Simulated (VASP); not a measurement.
## VO2: single point with LDA

The system is VO2.

```
CELL_PARAMETERS angstrom
4.53000 0.00000 0.00000
0.00000 4.53000 0.00000
0.00000 0.00000 2.86900
ATOMIC_POSITIONS crystal
V 0.00000 0.00000 0.00000
V 0.50000 0.50000 0.50000
O 0.30500 0.30500 0.00000
O 0.19500 0.80500 0.50000
O 0.69500 0.69500 0.00000
O 0.80500 0.19500 0.50000
```

```
Program                : VASP 6.6.1
Task                   : single point
Functional             : LDA
Potentials or basis    : VASP PAW LDA potentials, release 64 (V_sv, O)
Cutoff                 : 520 eV
k mesh                 : 8 × 8 × 12
Occupations            : gaussian, width 0.02 eV
Spin                   : no spin polarisation
Dipole correction      : no
Further INCAR settings : ALGO = Normal; EDIFF = 1e-07; NBANDS = 34
```

```yaml
Pressure: -11.5 GPa
Largest_force: 0.448 eV/Å
Band_gap_on_the_k_mesh: none (metal or under the smearing width)
```

Forces on the atoms (eV/Å):
```
V    0.000  0.000  0.000
V    0.000  0.000  0.000
O   -0.317 -0.317  0.000
O    0.317 -0.317  0.000
O    0.317  0.317  0.000
O   -0.317  0.317  0.000
```

Stress tensor (GPa, compression positive):
```
 -7.90   0.00   0.00
  0.00  -7.90   0.00
  0.00   0.00 -18.79
```

Levels at points of the mesh, in eV from the Fermi level:
```
           k point  band 23  band 24  band 25  band 26  band 27  band 28
(0.00, 0.00, 0.00)    -2.21    -1.82    -0.59    -0.39    -0.08    -0.08
(0.50, 0.00, 0.00)    -2.56    -2.56     0.11     0.11     0.46     0.46
(0.50, 0.50, 0.00)    -2.94    -2.94    -0.57    -0.57    -0.06    -0.06
(0.00, 0.00, 0.50)    -3.42    -3.42     0.61     0.61     0.63     0.63
(0.50, 0.00, 0.50)    -2.85    -2.85    -0.54    -0.54     0.63     0.63
(0.50, 0.50, 0.50)    -2.56    -2.56     0.24     0.24     0.66     0.66
```

Wall time 4.6 min on 1 thread of Intel(R) Xeon(R) Platinum 8175M CPU @ 2.50GHz (Skylake/Cascade Lake), on a shared host, peak memory 0.27 GiB.

Caveat: the run has no spin polarisation; semilocal functionals often make such compounds metallic where correlation or magnetic order opens a gap, which also shifts bond lengths. With open d or f shells a metallic result of LDA can be an artefact of self-interaction; +U or a hybrid may open a gap.
